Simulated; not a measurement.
# AlRh (Pm-3m): elastic constants with PBEsol

Aim: the elastic constants of AlRh with PBEsol.

All numbers are computed with an electronic-structure code; they aren't measurements. Logs are shortened: lines on timing, memory, paths and dates and some standing lists are left out, and cuts for length are marked.

## 1. The crystal as given

It takes space group Pm-3m (No. 221, cubic). Conventional cell: a = 2.977 Å, b = 2.977 Å, c = 2.977 Å, α = 90.00°, β = 90.00°, γ = 90.00°. Rh (site symmetry m-3m) has 8 Al at 2.58 Å as nearest neighbours. Al (site symmetry m-3m) is surrounded by 8 Rh at 2.58 Å.

The cell comes from a database or a generator and needn't be the stable form of this composition.

## 2. Elastic constants, PBEsol

Contents of input.yaml:

```yaml
crystal:
  lattice:
    - [2.97732247, 0.0, 0.0]
    - [0.0, 2.97732247, 0.0]
    - [0.0, 0.0, 2.97732247]
  atoms:
    - { symbol: Rh, position: [0.5, 0.5, 0.5] }
    - { symbol: Al, position: [0.0, 0.0, 0.0] }
hamiltonian:
  xc: pbesol
  pseudopotentials: { kind: paw }
kpoints:
  mp_grid: { grid: [7, 7, 7] }
scf:
  occupations: { method: fermi_dirac, width: 0.05 }
output:
  forces: true
  stress: true
elastic:
  mode: relaxed_ion
  stencil: two_point
```

Potentials or basis: built-in PAW.

The run is started by

```console
$ dft run input.yaml --threads 2 --pin off --max-ram 5632MiB --backend cpu --events-out ev --progress --plain --runs-dir out
```

The log of the run:

```text
Warning: RAYON_NUM_THREADS=2 ignored (pool sized by the plan → 2); use --threads N
Engine: dft, aarch64-unknown-linux-gnu
Pseudopotentials: kind: paw
Pseudopotential: Rh, paw, valence charge 17, recommended cutoff 420 eV (normal), Rh.paw
Pseudopotential: Al, paw, valence charge 3, recommended cutoff 420 eV (normal), Al.paw
Functional definition: PBEsol
  exchange = pbesol_x
  correlation = pbesol_c
Crystal: 2 atoms, lattice volume = 26.392 Å³
Basis set: ecut = 420 eV, 485 PW (Γ), exchange–correlation on 40×40×40 points (8 copies of the dense FFT grid, shifted against one another)
Bands: 14, of which v1, the nominal top of the filled ones, is band 10 counted from 1 (9 counted from 0)
Symmetry: 48 space group operations
Space group: Pm-3m (ITA 221), of the structure as read, at distance tolerance 3.0e-5 Å
k-points: 20 of 343
Non-local potential: Rh, projectors of the file, l = 0: 3, l = 1: 2, l = 2: 2, l = 3: 1
Non-local potential: Al, projectors of the file, l = 0: 2, l = 1: 2, l = 2: 1
PAW form: soft (Blöchl's): semilocal exchange-correlation on the pseudo side does not see the compensation charge
PAW frozen core: Rh, regenerated for the run's functional, and the local potential with it (the file was generated under x = pbe(κ = 0.804, μ = 0.2195149727645171), c = pbe(β = 0.06672455060314922))
PAW frozen core: Al, regenerated for the run's functional, and the local potential with it (the file was generated under x = pbe(κ = 0.804, μ = 0.2195149727645171), c = pbe(β = 0.06672455060314922))
PAW one-centre angular grid: Rh, 590 points (default); XC on 64 Gauss nodes
PAW one-centre angular grid: Al, 110 points (default); XC on 64 Gauss nodes
Initial density: superposition of atomic densities (neutral atoms: chi_scale 0, normalization atom), corrected by the library's trained network
Initial wavefunctions: pseudopotential atomic-orbital guess
Functional: x = pbesol(κ = 0.804, μ = 0.12345679012345678), c = pbesol(β = 0.046)
SCF iter   1: F=—  HF=-6865.475738 eV  |F-HF|=—  |Δ(HF+E_count)|=         —  Δρ=9.59e-3  dr2=2.50e-2  ethr=1.77e-3  ⟨swp⟩=4.9  Hψ=1396  notcnv=0
preconditioner: auto → none  [insulator: Δε(μ)=0.398 eV  Ē_g=9.331 eV  σ=0.050 eV  W_gap=0.87  n_scr=6 (ndim 8)  ℏωp=25.0 eV  f_vac=0.000  D(μ)=0.43/eV (n_scr^D=0)  ε∞_Penn≈8.2]
SCF iter   2: F=—  HF=-6865.471275 eV  |F-HF|=—  |Δ(HF+E_count)|=   4.46e-3  Δρ=2.02e-3  dr2=8.57e-4  ethr=1.25e-4  ⟨swp⟩=2.8  Hψ=586  notcnv=0
SCF iter   3: F=—  HF=-6865.471116 eV  |F-HF|=—  |Δ(HF+E_count)|=   1.59e-4  Δρ=6.06e-4  dr2=4.99e-5  ethr=4.28e-6  ⟨swp⟩=1.2  Hψ=300  notcnv=0
SCF iter   4: F=—  HF=-6865.470988 eV  |F-HF|=—  |Δ(HF+E_count)|=   1.28e-4  Δρ=3.97e-5  dr2=1.06e-7  ethr=2.50e-7  ⟨swp⟩=2.2  Hψ=470  notcnv=0
SCF iter   5: F=—  HF=-6865.470987 eV  |F-HF|=—  |Δ(HF+E_count)|=   1.41e-6  Δρ=4.50e-6  dr2=3.12e-9  ethr=5.32e-10  ⟨swp⟩=1.1  Hψ=300  notcnv=0
SCF iter   6: F=—  HF=-6865.470987 eV  |F-HF|=—  |Δ(HF+E_count)|=  5.18e-11  Δρ=6.95e-7  dr2=2.25e-11  ethr=1.56e-11  ⟨swp⟩=2.5  Hψ=432  notcnv=0
SCF iter   7: F=—  HF=-6865.470987 eV  |F-HF|=—  |Δ(HF+E_count)|=  2.73e-12  Δρ=3.98e-8  dr2=1.25e-13  ethr=1.13e-13 (applied; sched 1.00e-12)  ⟨swp⟩=2.0  Hψ=351  notcnv=0
SCF iter   8: F=-6865.470987 eV  HF=-6865.470987 eV  |F-HF|=9.09e-13  |Δ(HF+E_count)|=    0.00e0  Δρ=7.93e-9  dr2=8.35e-15  ethr=1.00e-12  ⟨swp⟩=3.8  Hψ=817  notcnv=0
SCF 1 converged in 8 iterations: F = -6865.470987 eV  dr2 = 8.35e-15
Crystal: 2 atoms, lattice volume = 26.340 Å³
Symmetry: 16 space group operations
k-points: 40 of 343
Initial density: handed on by an earlier stage of this run
Initial wavefunctions: those handed on with the density
iter 1 solved again at ethr=2.06e-7 eV; its pass at ethr=3.10e-3 eV (dr2=4.12e-5 eV) is discarded
SCF iter   1: F=—  HF=-6865.471432 eV  |F-HF|=—  |Δ(HF+E_count)|=         —  Δρ=4.18e-4  dr2=4.20e-5  ethr=2.06e-7  ⟨swp⟩=2.0  Hψ=3407  notcnv=0
preconditioner: auto → none  [insulator: Δε(μ)=0.372 eV  Ē_g=9.372 eV  σ=0.050 eV  W_gap=0.86  n_scr=6 (ndim 8)  ℏωp=25.1 eV  f_vac=0.000  D(μ)=0.43/eV (n_scr^D=0)  ε∞_Penn≈8.2]
SCF iter   2: F=—  HF=-6865.471310 eV  |F-HF|=—  |Δ(HF+E_count)|=   1.22e-4  Δρ=1.34e-4  dr2=3.02e-6  ethr=2.06e-7  ⟨swp⟩=2.2  Hψ=767  notcnv=0
SCF iter   3: F=—  HF=-6865.471306 eV  |F-HF|=—  |Δ(HF+E_count)|=   3.80e-6  Δρ=3.17e-5  dr2=1.79e-7  ethr=1.51e-8  ⟨swp⟩=1.4  Hψ=634  notcnv=0
SCF iter   4: F=—  HF=-6865.471304 eV  |F-HF|=—  |Δ(HF+E_count)|=   1.62e-6  Δρ=4.15e-6  dr2=1.07e-9  ethr=8.95e-10  ⟨swp⟩=2.2  Hψ=746  notcnv=0
SCF iter   5: F=—  HF=-6865.471304 eV  |F-HF|=—  |Δ(HF+E_count)|=  1.69e-10  Δρ=8.29e-7  dr2=3.84e-11  ethr=5.34e-12  ⟨swp⟩=2.2  Hψ=939  notcnv=0
SCF iter   6: F=—  HF=-6865.471304 eV  |F-HF|=—  |Δ(HF+E_count)|=  1.09e-11  Δρ=5.13e-8  dr2=4.23e-13  ethr=1.92e-13 (applied; sched 1.00e-12)  ⟨swp⟩=2.0  Hψ=959  notcnv=0
SCF iter   7: F=-6865.471304 eV  HF=-6865.471304 eV  |F-HF|=2.73e-12  |Δ(HF+E_count)|=  1.82e-12  Δρ=5.38e-9  dr2=3.13e-15  ethr=1.00e-12  ⟨swp⟩=4.0  Hψ=1753  notcnv=0
SCF 2 converged in 7 iterations: F = -6865.471304 eV  dr2 = 3.13e-15
Crystal: 2 atoms, lattice volume = 26.445 Å³
iter 1 solved again at ethr=1.09e-9 eV; its pass at ethr=3.10e-3 eV (dr2=2.18e-7 eV) is discarded
SCF iter   1: F=—  HF=-6865.470560 eV  |F-HF|=—  |Δ(HF+E_count)|=         —  Δρ=1.93e-4  dr2=2.20e-7  ethr=1.09e-9  ⟨swp⟩=1.6  Hψ=3166  notcnv=0
preconditioner: auto → none  [insulator: Δε(μ)=0.367 eV  Ē_g=9.339 eV  σ=0.050 eV  W_gap=0.85  n_scr=6 (ndim 8)  ℏωp=25.0 eV  f_vac=0.000  D(μ)=0.43/eV (n_scr^D=0)  ε∞_Penn≈8.2]
SCF iter   2: F=—  HF=-6865.470439 eV  |F-HF|=—  |Δ(HF+E_count)|=   1.21e-4  Δρ=9.64e-5  dr2=5.18e-8  ethr=1.09e-9  ⟨swp⟩=2.0  Hψ=708  notcnv=0
SCF iter   3: F=—  HF=-6865.470439 eV  |F-HF|=—  |Δ(HF+E_count)|=   3.52e-7  Δρ=7.66e-6  dr2=3.54e-9  ethr=2.59e-10  ⟨swp⟩=1.0  Hψ=560  notcnv=0
SCF iter   4: F=—  HF=-6865.470439 eV  |F-HF|=—  |Δ(HF+E_count)|=   2.41e-9  Δρ=5.96e-7  dr2=6.16e-11  ethr=1.77e-11  ⟨swp⟩=2.4  Hψ=792  notcnv=0
SCF iter   5: F=—  HF=-6865.470439 eV  |F-HF|=—  |Δ(HF+E_count)|=  1.27e-11  Δρ=2.75e-7  dr2=1.55e-11  ethr=3.08e-13 (applied; sched 1.00e-12)  ⟨swp⟩=1.3  Hψ=623  notcnv=0
SCF iter   6: F=-6865.470439 eV  HF=-6865.470439 eV  |F-HF|=1.82e-12  |Δ(HF+E_count)|=  1.82e-12  Δρ=1.12e-8  dr2=2.25e-14  ethr=1.00e-12  ⟨swp⟩=3.2  Hψ=2272  notcnv=0
SCF 3 converged in 6 iterations: F = -6865.470439 eV  dr2 = 2.25e-14
Symmetry: 8 space group operations
k-points: 64 of 343
iter 1 solved again at ethr=2.67e-8 eV; its pass at ethr=3.10e-3 eV (dr2=5.33e-6 eV) is discarded
SCF iter   1: F=—  HF=-6865.471079 eV  |F-HF|=—  |Δ(HF+E_count)|=         —  Δρ=1.71e-4  dr2=2.29e-6  ethr=2.67e-8  ⟨swp⟩=2.3  Hψ=5518  notcnv=0
preconditioner: auto → none  [insulator: Δε(μ)=0.362 eV  Ē_g=9.357 eV  σ=0.050 eV  W_gap=0.84  n_scr=6 (ndim 8)  ℏωp=25.0 eV  f_vac=0.000  D(μ)=0.43/eV (n_scr^D=0)  ε∞_Penn≈8.2]
SCF iter   2: F=—  HF=-6865.470960 eV  |F-HF|=—  |Δ(HF+E_count)|=   1.19e-4  Δρ=7.40e-5  dr2=4.20e-7  ethr=1.15e-8  ⟨swp⟩=1.0  Hψ=896  notcnv=0
SCF iter   3: F=—  HF=-6865.470960 eV  |F-HF|=—  |Δ(HF+E_count)|=   8.82e-8  Δρ=5.74e-6  dr2=3.35e-9  ethr=2.10e-9  ⟨swp⟩=1.0  Hψ=922  notcnv=0
SCF iter   4: F=—  HF=-6865.470960 eV  |F-HF|=—  |Δ(HF+E_count)|=   1.51e-9  Δρ=1.35e-6  dr2=2.44e-10  ethr=1.68e-11  ⟨swp⟩=2.1  Hψ=1473  notcnv=0
SCF iter   5: F=—  HF=-6865.470960 eV  |F-HF|=—  |Δ(HF+E_count)|=  5.09e-11  Δρ=1.62e-7  dr2=2.87e-12  ethr=1.22e-12  ⟨swp⟩=2.7  Hψ=1498  notcnv=0
SCF iter   6: F=—  HF=-6865.470960 eV  |F-HF|=—  |Δ(HF+E_count)|=  9.09e-13  Δρ=4.13e-8  dr2=2.32e-13  ethr=1.00e-12  ⟨swp⟩=4.1  Hψ=3066  notcnv=0
SCF iter   7: F=-6865.470960 eV  HF=-6865.470960 eV  |F-HF|=0.00e0  |Δ(HF+E_count)|=  9.09e-13  Δρ=2.84e-9  dr2=1.21e-15  ethr=1.00e-12  ⟨swp⟩=4.0  Hψ=2672  notcnv=0
SCF 4 converged in 7 iterations: F = -6865.470960 eV  dr2 = 1.21e-15
iter 1 solved again at ethr=5.98e-10 eV; its pass at ethr=3.10e-3 eV (dr2=1.20e-7 eV) is discarded
SCF iter   1: F=—  HF=-6865.471079 eV  |F-HF|=—  |Δ(HF+E_count)|=         —  Δρ=1.47e-4  dr2=1.20e-7  ethr=5.98e-10  ⟨swp⟩=1.4  Hψ=4961  notcnv=0
SCF iter   2: F=—  HF=-6865.470960 eV  |F-HF|=—  |Δ(HF+E_count)|=   1.19e-4  Δρ=7.35e-5  dr2=3.21e-8  ethr=5.98e-10  ⟨swp⟩=2.0  Hψ=1190  notcnv=0
SCF iter   3: F=—  HF=-6865.470960 eV  |F-HF|=—  |Δ(HF+E_count)|=   1.93e-7  Δρ=4.65e-6  dr2=2.49e-9  ethr=1.60e-10  ⟨swp⟩=1.0  Hψ=896  notcnv=0
SCF iter   4: F=—  HF=-6865.470960 eV  |F-HF|=—  |Δ(HF+E_count)|=  8.89e-10  Δρ=7.17e-7  dr2=1.10e-10  ethr=1.25e-11  ⟨swp⟩=2.3  Hψ=1235  notcnv=0
SCF iter   5: F=—  HF=-6865.470960 eV  |F-HF|=—  |Δ(HF+E_count)|=  1.64e-11  Δρ=3.23e-7  dr2=2.51e-11  ethr=5.48e-13 (applied; sched 1.00e-12)  ⟨swp⟩=1.0  Hψ=896  notcnv=0
SCF iter   6: F=-6865.470960 eV  HF=-6865.470960 eV  |F-HF|=1.82e-12  |Δ(HF+E_count)|=  3.64e-12  Δρ=1.09e-8  dr2=1.04e-14  ethr=1.00e-12  ⟨swp⟩=3.3  Hψ=3692  notcnv=0
SCF 5 converged in 6 iterations: F = -6865.470960 eV  dr2 = 1.04e-14
SCF converged after 8 iterations
Free energy (F): -6865.470987 eV
Harris-Foulkes:  -6865.470987 eV  (|F-HF|=9.09e-13)
Internal energy: -6865.467117 eV  (E = F + TS)
E sigma→0 (E₀):  -6865.469052 eV
Entropy (-TS):   -0.003870 eV (-1.935 meV/atom)
Fermi energy:    16.906655 eV
--- Per-component energies (eV) ---
  E_band       = -147.146852
  E_kinetic    = 602.892832
  E_local      = -2172.272016  (includes V_loc(G=0)·N_el)
  E_nonlocal   = 366.789117
  E_hartree    = 821.390709
  E_xc         = -262.548113
  E_vxc        = -310.462621  (∫ρ·V_xc dr)
  E_paw        = -3979.570485  (= ΣΔE_a)
  E_vpaw       = -276.876417  (= ΣTr[D̂ρ^β])
  E_aug_tail   = 0.000831  (compensation charges beyond the density's cutoff)
  E_ewald      = -2242.445331
  E_core_change = 0.295339  (= ΣΔE_core)
  E_smearing   = -0.003870  (= −TS)
  E_closure    = 0.000000  (closes the sum)
  Σ components = -6865.470987   (vs F -6865.470987, Δ=0.00e0)
--- Forces (eV/Å), atoms counted from 1 ---
  atom   1  Rh     0.00000000     0.00000000     0.00000000
  atom   2  Al    -0.00000000     0.00000000    -0.00000000
  max |Σ_I F_I| component: 1.41e-28 eV/Å
--- Stress (GPa, compression-positive) ---
       -1.301179      -0.000000       0.000000
       -0.000000      -1.301179       0.000000
       -0.000000       0.000000      -1.301179
  P = ⅓ Tr σ = -1.3012 GPa (-13.012 kbar)
--- Band table (eV; the first three rows and the last of 20) ---
  k-point 0: bands = ["-61.8045", "-29.6951", "-29.6951", "-29.6951", "6.1297", "11.9871", "11.9871", "15.2718", "15.2718", "15.2718", "22.0233", "22.0233", "22.0233", "26.5317"]
  k-point 1: bands = ["-61.8026", "-29.7235", "-29.6928", "-29.6928", "6.5134", "12.1008", "12.1051", "14.9176", "14.9176", "15.3104", "20.3097", "22.6915", "22.6915", "25.9097"]
  k-point 2: bands = ["-61.7981", "-29.7868", "-29.6876", "-29.6876", "7.6017", "12.0462", "12.3897", "14.2599", "14.2599", "15.3988", "18.1615", "24.2944", "24.2944", "24.6576"]
  k-point 19: bands = ["-61.7754", "-29.8064", "-29.8060", "-29.8060", "10.9215", "11.2528", "11.2528", "16.0140", "16.0140", "18.1226", "19.3265", "20.1070", "20.1070", "24.1210"]
--- Elastic constants: 2 strain directions × 2 members + reference (group order 48) ---
  dense FFT box of the reference and of every strained cell: 20×20×20
  strains applied: 11, 23; error gains: componentwise 1.00 (the most a stress slope's error grows in a printed constant), spectral 1.73 (1 for all six strains in a standard setting)
  C = ∂σ_k/∂η_j (tension-positive GPa; Voigt order 11 22 33 23 13 12):
       367.790    126.470    126.470     -0.000     -0.000     -0.000
       126.470    367.790    126.470     -0.000     -0.000     -0.000
       126.470    126.470    367.790     -0.000     -0.000     -0.000
         0.000     -0.000      0.000    106.970     -0.000      0.000
         0.000      0.000     -0.000      0.000    106.970      0.000
        -0.000      0.000     -0.000      0.000      0.000    106.970
  reference stress σ⁰ (GPa):      1.301      1.301      1.301     -0.000      0.000      0.000
  C* (energy form; C + prestress term) asymmetry max|C*_kj − C*_jk| = 7.105e-14 GPa — a small one proves nothing (zero by symmetry where the batch's group is 432, −43m or m−3m); a large one is finite-difference/SCF noise where every solve meets its electron count
  moduli (Voigt/Reuss/Hill, GPa): K = 206.91/206.91/206.91   G = 112.45/112.06/112.25   E = 285.18   ν = 0.270
  mechanically stable: yes (min eigenvalue of sym C = 106.97 GPa)
  strain η (Voigt 11):  stress-route row diagonal C_11 = 367.79 GPa, energy-path curvature d²(F+E_count+ΔE)/dδ²/Ω₀ = 367.36 GPa
         δ    σ_11 (GPa)             F (eV)   n_scf  n_hpsi   n_pw
    -2.000e-3       0.5602       -6865.4713044       7    9767    526   relax 0 steps, max|allowed force component| 1.88e-29 eV/Å
     2.000e-3       2.0314       -6865.4704385       6    8697    526   relax 0 steps, max|allowed force component| 1.89e-29 eV/Å
  strain η (Voigt 23):  stress-route row diagonal C_44 = 106.97 GPa, energy-path curvature d²(F+E_count+ΔE)/dδ²/Ω₀ = 105.89 GPa
         δ    σ_23 (GPa)             F (eV)   n_scf  n_hpsi   n_pw
    -2.000e-3      -0.2139       -6865.4709601       7   16953    526   relax 0 steps, max|allowed force component| 1.25e-29 eV/Å
     2.000e-3       0.2139       -6865.4709601       6   13778    526   relax 0 steps, max|allowed force component| 6.31e-30 eV/Å
```

Run time: 2.6 s. Hardware: 2 threads of Arm Neoverse V2, shared host; peak memory 0.3 GiB.

Results:

| Item | Value |
| --- | --- |
| Free energy | -6865.4710 eV |
| Pressure | -1.3 GPa |
| Band gap on the k mesh | none (metal or under the smearing width) |
| Elastic constants C11, C12, C44 | 368, 126, 107 GPa |
| Voigt bulk modulus | 207 GPa |

Elastic tensor in Voigt notation (GPa, in the Cartesian axes of the cell as first typed):
```
368 126 126   0   0   0
126 368 126   0   0   0
126 126 368   0   0   0
  0   0   0 107   0   0
  0   0   0   0 107   0
  0   0   0   0   0 107
```

Caveat: elastic constants of metals need much finer meshes, so these are rough; the PAW data sets come from PBE, with cores solved anew for the run's functional, which leaves a small shift of forces and pressure.
